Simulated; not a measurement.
# CsFeS2: a series of runs

Aim: follow a series of runs on CsFeS2 and read the state that each reaches.

Program: an electronic-structure code. Level of theory: DFT, PAW plane waves, pbe+U. These are calculated values, not measurements.

**1. The structure to begin with**

Symmetry: Immm, No. 71, orthorhombic system. The conventional cell has a = 5.420 Å, b = 7.130 Å, c = 11.920 Å, α = 90.00°, β = 90.00°, γ = 90.00°. Cs (site symmetry mm2) is surrounded by 8 S at 3.44 to 3.85 Å. Fe (site symmetry 2mm) has 4 S at 2.18 to 2.28 Å as nearest neighbours. S (site symmetry m2m) has 2 Fe at 2.18 Å as nearest neighbours. S (site symmetry mm2) is surrounded by 2 Fe at 2.28 Å.

Structure file:

```
CELL_PARAMETERS angstrom
-2.71000 3.56500 5.96000
2.71000 -3.56500 5.96000
2.71000 3.56500 -5.96000
ATOMIC_POSITIONS crystal
Cs 0.32900 0.32900 0.00000
Cs 0.67100 0.67100 0.00000
Fe 0.00000 0.75800 0.75800
Fe 0.00000 0.24200 0.24200
S 0.75600 0.00000 0.75600
S 0.24400 0.00000 0.24400
S 0.15100 0.65100 0.50000
S 0.84900 0.34900 0.50000
```

**2. A run**

Input file input.yaml:

```yaml
crystal:
  lattice:
    - [-2.71, 3.565, 5.96]
    - [2.71, -3.565, 5.96]
    - [2.71, 3.565, -5.96]
  atoms:
    - { symbol: Cs, position: [0.329, 0.329, 0.0] }
    - { symbol: Cs, position: [0.671, 0.671, 0.0] }
    - { symbol: Fe, position: [0.0, 0.758, 0.758], spin: 4.0 }
    - { symbol: Fe, position: [0.0, 0.242, 0.242], spin: 4.0 }
    - { symbol: S, position: [0.756, 0.0, 0.756] }
    - { symbol: S, position: [0.244, 0.0, 0.244] }
    - { symbol: S, position: [0.151, 0.651, 0.5] }
    - { symbol: S, position: [0.849, 0.349, 0.5] }
  symmetry: { tolerance: 0.0003 }
hamiltonian:
  xc: pbe
  pseudopotentials: { kind: paw, paw: { folder: soft_1 } }
  hubbard: { sites: [{ species: Fe, l: d, u_eff: 4.0 }] }
basis:
  ecutwfc: 420
magnetization:
  spin_polarized: true
scf:
  occupations: { method: fermi_dirac, width: 0.05 }
kpoints:
  mp_grid: { grid: [5, 5, 5], shift: [0, 0, 0] }
output:
  forces: true
  stress: true
  eigenvalues: true
```

Command:

```sh
dft run input.yaml --threads 2 --pin off --max-ram 5120MiB --backend cpu --events-out ev --progress --plain --runs-dir out
```

The program printed (excerpt; [...] marks lines left out):

```text
Cs: projections on atomic orbitals take those of the free atom [Kr 4d10] 5s2 5p6 6s1, of charge +0.00 (hamiltonian.pseudopotentials.projection_atoms); the dataset's partial waves leave at most 8.4e-6 of an orbital's norm unspanned inside its sphere
Fe: projections on atomic orbitals take those of the free atom [Ne] 3s2 3p6 3d6 4s2, of charge +0.00 (hamiltonian.pseudopotentials.projection_atoms); the dataset's partial waves leave at most 1.1e-6 of an orbital's norm unspanned inside its sphere
S: projections on atomic orbitals take those of the free atom [Ne] 3s2 3p4, of charge +0.00 (hamiltonian.pseudopotentials.projection_atoms); the dataset's partial waves leave at most 1.5e-7 of an orbital's norm unspanned inside its sphere
[...]
Pseudopotentials: kind: paw
Pseudopotential: Cs, paw, valence charge 9, recommended cutoff 420 eV (normal), <dir>
Pseudopotential: Fe, paw, valence charge 16, recommended cutoff 420 eV (normal), <dir>
Pseudopotential: S, paw, valence charge 6, recommended cutoff 420 eV (normal), <dir>
Functional definition: PBE
[...]
Crystal: 8 atoms, lattice volume = 230.322 Å³
Basis set: ecut = 420 eV, 4485 PW (Γ), exchange–correlation on 100×100×100 points (8 copies of the dense FFT grid, shifted against one another)
Bands: 50, of which v1, the nominal top of the filled ones, is band 37 counted from 1 (36 counted from 0)
Symmetry: 8 space group operations
Space group: Immm (ITA 71), of the structure as read, at distance tolerance 1.8e-3 Å
[...]
SCF iter   3: F=-23912.478890 eV  HF=-23912.478890 eV  |F-HF|=1.87e-9  |Δ(HF+E_count)|=   1.20e-9  Δρ=5.13e-7 (↑4.13e-7 ↓5.13e-7)  dr2=2.73e-9  dr2_m=1.54e-10  M=8.000 μB ∫|m|=8.222 μB  ethr=9.96e-12  ⟨swp⟩=2.0  Hψ=9449  notcnv=0
[...]
WARN: an SCF from antiferromagnetic starting moments (0.00, 0.00, -4.00, 4.00, 0.00, 0.00, 0.00, 0.00 Bohr magnetons, atom by atom) was not made, by what the run has read of turns of its moments that order reads lower: the deck asks for what bars it, or types moments that do [...]
SCF converged after 3 iterations
Magnetization: 8.0000 μB (41.0000 up, 33.0000 down)
Absolute magnetization: 8.2201 μB (∫|ρ↑−ρ↓|, with the PAW one-centre terms)
Spin contamination: 0.2458 ħ² per cell (⟨S²⟩ above its minimum at these occupations)
[...]
Free energy (F): -23912.478890 eV
[...]
E sigma→0 (E₀):  -23912.464045 eV
Entropy (-TS):   -0.029690 eV (-3.711 meV/atom)
Fermi energy:    5.366550 eV
[...]
--- Forces (eV/Å), atoms counted from 1 ---
  atom   1  Cs     0.00000000     0.00000000     0.02073490
  atom   2  Cs     0.00000000     0.00000000    -0.02073490
  atom   3  Fe    -0.27422756    -0.00000644     0.00000000
  atom   4  Fe     0.27422756     0.00000644     0.00000000
  atom   5  S      0.00000254    -1.63607027     0.00000000
  atom   6  S     -0.00000254     1.63607027     0.00000000
  atom   7  S      0.00000000     0.00000000     0.38910690
  atom   8  S      0.00000000     0.00000000    -0.38910690
[...]
--- Stress (GPa, compression-positive) ---
        5.519619       0.000006       0.000000
       -0.000006       4.332933       0.000000
        0.000000       0.000000       2.481591
  P = ⅓ Tr σ = 4.1114 GPa (41.114 kbar)
--- Band table (eV; the first three rows and the last of 78) ---
[...]
Occupation matrices written to <dir>
```

Caution: the run may have ended on a state that is not the lowest.

Run time: 5 min. Hardware: 2 threads of Intel Xeon 6975P-C (Granite Rapids), shared host; peak memory 2.2 GiB.

**3. A run**

input.yaml: that of step 2 with these lines changed.

```diff
@@ -9,3 +9,3 @@
     - { symbol: Fe, position: [0.0, 0.758, 0.758], spin: 4.0 }
-    - { symbol: Fe, position: [0.0, 0.242, 0.242], spin: 4.0 }
+    - { symbol: Fe, position: [0.0, 0.242, 0.242], spin: -4.0 }
     - { symbol: S, position: [0.756, 0.0, 0.756] }
```

Command:

```sh
dft run input.yaml --threads 2 --pin off --max-ram 5120MiB --backend cpu --events-out ev --progress --plain --runs-dir out
```

The program printed (excerpt; [...] marks lines left out):

```text
Cs: projections on atomic orbitals take those of the free atom [Kr 4d10] 5s2 5p6 6s1, of charge +0.00 (hamiltonian.pseudopotentials.projection_atoms); the dataset's partial waves leave at most 8.4e-6 of an orbital's norm unspanned inside its sphere
Fe: projections on atomic orbitals take those of the free atom [Ne] 3s2 3p6 3d6 4s2, of charge +0.00 (hamiltonian.pseudopotentials.projection_atoms); the dataset's partial waves leave at most 1.1e-6 of an orbital's norm unspanned inside its sphere
S: projections on atomic orbitals take those of the free atom [Ne] 3s2 3p4, of charge +0.00 (hamiltonian.pseudopotentials.projection_atoms); the dataset's partial waves leave at most 1.5e-7 of an orbital's norm unspanned inside its sphere
[...]
Pseudopotentials: kind: paw
Pseudopotential: Cs, paw, valence charge 9, recommended cutoff 420 eV (normal), <dir>
[...]
Free energy (F): -23913.369453 eV
[...]
E sigma→0 (E₀):  -23913.369453 eV
Entropy (-TS):   -0.000000 eV (-0.000 meV/atom)
Fermi energy:    5.872409 eV
[...]
--- Forces (eV/Å), atoms counted from 1 ---
  atom   1  Cs    -0.00000062     0.00000000    -0.00039424
  atom   2  Cs    -0.00000062     0.00000000     0.00039424
  atom   3  Fe    -1.16093962     0.00000000     0.00000000
  atom   4  Fe     1.16093952     0.00000000     0.00000000
  atom   5  S      0.00000115    -1.17669607     0.00000000
  atom   6  S      0.00000115     1.17669607     0.00000000
  atom   7  S     -0.00000060     0.00000000    -0.05860242
  atom   8  S     -0.00000060     0.00000000     0.05860242
[...]
--- Stress (GPa, compression-positive) ---
        4.143457       0.000000       0.000000
        0.000000       3.715091       0.000000
        0.000000       0.000000       1.190757
  P = ⅓ Tr σ = 3.0164 GPa (30.164 kbar)
--- Band table (eV; the first three rows and the last of 54) ---
[...]
Occupation matrices written to <dir>
```

Wall time 31 s (2 threads of Intel Xeon 6975P-C (Granite Rapids), shared host); peak memory 0.95 GiB.

**4. The runs at a glance**

| step | level | volume (Å³/atom) | pressure (GPa) | largest spin moment (μB) | time |
| --- | --- | --- | --- | --- | --- |
| 2 | DFT, PAW plane waves, pbe+U | 28.790 | 4.1 | 3.23 | 5 min |
| 3 | DFT, PAW plane waves, pbe+U | 28.790 | 3.0 | 3.31 | 31 s |

Each row holds for the state that its run reached, which need not be the ground state, so the rows aren't joined into a trend here.
